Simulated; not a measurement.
Mg3Sb2:

```
CELL_PARAMETERS angstrom
4.58200 0.00000 0.00000
-2.29100 3.96813 0.00000
0.00000 0.00000 7.24400
ATOMIC_POSITIONS crystal
Sb 0.66667 0.33333 0.76500
Sb 0.33333 0.66667 0.23500
Mg 0.00000 0.00000 0.00000
Mg 0.66667 0.33333 0.37000
Mg 0.33333 0.66667 0.63000
```

```yaml
Program: an electronic-structure code
Task: relaxation of cell and atoms
Functional: PBE
Potentials_or_basis: built-in PAW earlier set
Cutoff: "620 eV (not typed: the program's choice for these potentials)"
k_mesh: 7 × 7 × 4
Occupations: fermi-dirac, width 0.05 eV
Spin: no spin polarisation
```

At the start: volume 26.34 Å³/atom.

How do energy, volume and symmetry change on relaxing?

It ends after 5 steps and the volume is 26.58 Å³/atom (+0.9 %); space group P-3m1 (No. 164, to 0.05 Å).

The path:
| step | energy change (eV) | largest force (eV/Å) | volume (Å³) |
| --- | --- | --- | --- |
| 1 | 0.0000 | 0.4799 | 131.71 |
| 2 | -0.0115 | 0.3661 | 133.59 |
| 3 | -0.0373 | 0.0290 | 133.13 |
| 4 | -0.0375 | 0.0053 | 132.92 |
| 5 | -0.0375 | 0.0053 | 132.92 |

Final structure:
```
CELL_PARAMETERS angstrom
4.59537 0.00000 0.00000
-2.29769 3.97971 0.00000
0.00000 0.00000 7.26812
ATOMIC_POSITIONS crystal
Sb 0.66667 0.33333 0.77453
Sb 0.33333 0.66667 0.22547
Mg 0.00000 0.00000 0.00000
Mg 0.66667 0.33333 0.36795
Mg 0.33333 0.66667 0.63205
```

Caveat: the plane-wave basis is chosen anew once the cell has moved, so the energies of steps on either side of that aren't comparable.

Time and hardware: the PBE cell relaxation behind this (5 atoms in its input) took 48 s (wall time) on 2 threads of Arm Neoverse V1, with a peak memory of 0.63 GiB. Launch command: `dft run input.yaml --threads 2 --pin off --max-ram 5632MiB --backend cpu --events-out ev --progress --plain --runs-dir out`. The host was shared, so the time is rough. The program was a development build.
